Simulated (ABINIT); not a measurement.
AlP:

```
CELL_PARAMETERS angstrom
0.00000 2.72550 2.72550
2.72550 0.00000 2.72550
2.72550 2.72550 0.00000
ATOMIC_POSITIONS crystal
P 0.75000 0.75000 0.75000
Al 0.00000 0.00000 0.00000
```

```yaml
Program: ABINIT 10.8.3 (patched build)
Task: relaxation of cell and atoms
Functional: PBE
Potentials_or_basis: PseudoDojo NC SR PBE v0.4.1 standard
Cutoff: 599 eV
k_mesh: 6 × 6 × 6
Occupations: fermi-dirac, width 0.05 eV
Spin: no spin polarisation
```

At the start: pressure 2.7 GPa; volume 20.25 Å³/atom.

Where does the relaxation end?

Over 4 steps the energy falls by 5.2 meV/atom and the volume is 20.88 Å³/atom (+3.1 %); space group F-43m (No. 216, to 0.05 Å).

Step by step:
| step | energy change (eV) | largest force (eV/Å) | pressure (GPa) | volume (Å³) |
| --- | --- | --- | --- | --- |
| 1 | 0.0000 | 0.0000 | 2.71 | 40.49 |
| 2 | -0.0049 | 0.0000 | 1.95 | 40.83 |
| 3 | -0.0104 | 0.0000 | 0.07 | 41.72 |
| 4 | -0.0104 | 0.0000 | 0.00 | 41.76 |

Final structure:
```
P Al
1.0
     0.00000    2.75361    2.75361
     2.75361    0.00000    2.75361
     2.75361    2.75361    0.00000
P Al
1 1
Direct
  0.75000 0.75000 0.75000
  0.00000 0.00000 0.00000
```

Timing: the PBE cell relaxation behind this (2 atoms in its input) took 26 s of wall time on one thread of Arm Neoverse V1. Launch command: `abinit run.abi > log 2>&1`. The host was shared, so the time is rough.
